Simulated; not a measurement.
**RbBe2BO3F2: the band gap up the ladder of functionals**

An exercise on one series of results from a longer session: the logs are not shown, and one member is left open.

Code: an electronic-structure code. PAW datasets, plane waves. No spin polarisation and no zero-point or thermal motion.

**The system as given**

The cell was relaxed beforehand with r2SCAN.

The symmetry is R32 (No. 155, trigonal); conventional cell a = 4.442 Å, c = 19.720 Å, 12.48 Å³ an atom. Rb has 6 F at 2.83 Å; Be has 1 F at 1.53 Å and 3 O at 1.64 Å; B has 3 O at 1.37 Å; O has 1 B at 1.37 Å and 2 Be at 1.64 Å; F has 1 Be at 1.53 Å.

As a file:

```cif
data_structure
_symmetry_space_group_name_H-M 'P 1'
_symmetry_Int_Tables_number 1
_cell_length_a 7.0560
_cell_length_b 7.0560
_cell_length_c 7.0560
_cell_angle_alpha 36.693
_cell_angle_beta 36.693
_cell_angle_gamma 36.693
_cell_volume 112.32
loop_
_atom_site_label
_atom_site_type_symbol
_atom_site_fract_x
_atom_site_fract_y
_atom_site_fract_z
_atom_site_occupancy
Rb1 Rb 0.00000 0.00000 0.00000 1
Be1 Be 0.19524 0.19524 0.19524 1
Be2 Be 0.80476 0.80476 0.80476 1
B1 B 0.50000 0.50000 0.50000 1
O1 O 0.19133 0.50000 0.80867 1
O2 O 0.80867 0.19133 0.50000 1
O3 O 0.50000 0.80867 0.19133 1
F1 F 0.27262 0.27262 0.27262 1
F2 F 0.72738 0.72738 0.72738 1
```

Set-up of the first run:

input.yaml reads:

```yaml
crystal:
  lattice:
    - [2.2209609205, 1.2822723853, 6.5734647242]
    - [-2.2209609205, 1.2822723853, 6.5734647242]
    - [0.0, -2.5645447707, 6.5734647242]
  atoms:
    - { symbol: Rb, position: [0.0, 0.0, 0.0] }
    - { symbol: Be, position: [0.1952412729, 0.1952412729, 0.1952412729] }
    - { symbol: Be, position: [0.8047587271, 0.8047587271, 0.8047587271] }
    - { symbol: B, position: [0.5, 0.5, 0.5] }
    - { symbol: O, position: [0.1913325091, 0.5, 0.8086674909] }
    - { symbol: O, position: [0.8086674909, 0.1913325091, 0.5] }
    - { symbol: O, position: [0.5, 0.8086674909, 0.1913325091] }
    - { symbol: F, position: [0.2726247881, 0.2726247881, 0.2726247881] }
    - { symbol: F, position: [0.7273752119, 0.7273752119, 0.7273752119] }
kpoints:
  mp_grid: { grid: [8, 8, 8] }
  band_path:
    path:
      - [[0.0, 0.0, 0.0], [0.5, 0.5, 0.5], [0.8079656594104, 0.1920343405896, 0.5]]
      - [[0.5, -0.1920343405896, 0.1920343405896], [0.5, 1.159132510567e-16, 9.894761674546e-18], [0.0, 0.0, 0.0], [0.3460171702948, -0.3460171702948, 2.882918280298e-17]]
      - [[0.6539828297052, 1.611475091919e-16, 0.3460171702948], [0.5, 9.04685162705e-17, 0.5], [0.0, 0.0, 0.0]]
    npoints: 10
hamiltonian:
  xc: pbe
scf:
  occupations: { method: fermi_dirac, width: 0.02 }
  n_extra_bands: 6
output:
  forces: true
  stress: true
  eigenvalues: true
```

Started as:

```sh
$ dft run input.yaml --threads 2 --pin off --max-ram 29491MiB --backend cpu --events-out ev --progress --plain --runs-dir out
```

Steps of the session up to this table: Band structure with PBE; r2SCAN at the same geometry; HSE06; Single point with PBE+SOC; PBE0.

One of the session's tables, all rows but one given; the rest of the session is left out.

```
  level  gap (eV)
    PBE      6.20
 r2SCAN         ?
  HSE06      7.95
PBE+SOC      6.20
   PBE0      8.71
```

**Question.** Estimate the row for r2SCAN.

**Answer.** gap (eV): 6.77. In the column «gap (eV)» it lies between PBE+SOC (6.20) and HSE06 (7.95).

Meshes: PBE 8×8×8, r2SCAN 8×8×8, HSE06 4×4×4, PBE+SOC 8×8×8, PBE0 4×4×4

In words: PBE+SOC gives the least gap, 6.20 eV, and PBE0 the largest, 8.71 eV. PBE reaches 78 % of the HSE06 value, and r2SCAN 85 %. PBE0 lies 0.77 eV above HSE06, which differs from it by screening the long-range exchange.

To keep in mind: Warnings in the runs' records: stress exchange threshold loose, stress scf threshold loose.

Cost: 5 timed runs behind this (inputs of 9 atoms) took 16 s to 1.9 min of wall time each (median 48 s), on 2 threads of AMD EPYC 7R13 (Zen 3), plus one NVIDIA H100 GPU for 3 of the runs. Of these: PBE band structure, 16 s on 2 threads; r2SCAN single point, 25 s on 2 threads; PBE0 single point, 48 s on one NVIDIA H100 GPU, with 2 threads; HSE06 single point, 1.9 min on one NVIDIA H100 GPU, with 2 threads. Each time covers all that its run computed. The hosts were shared, so the times are rough. The program was a development build.
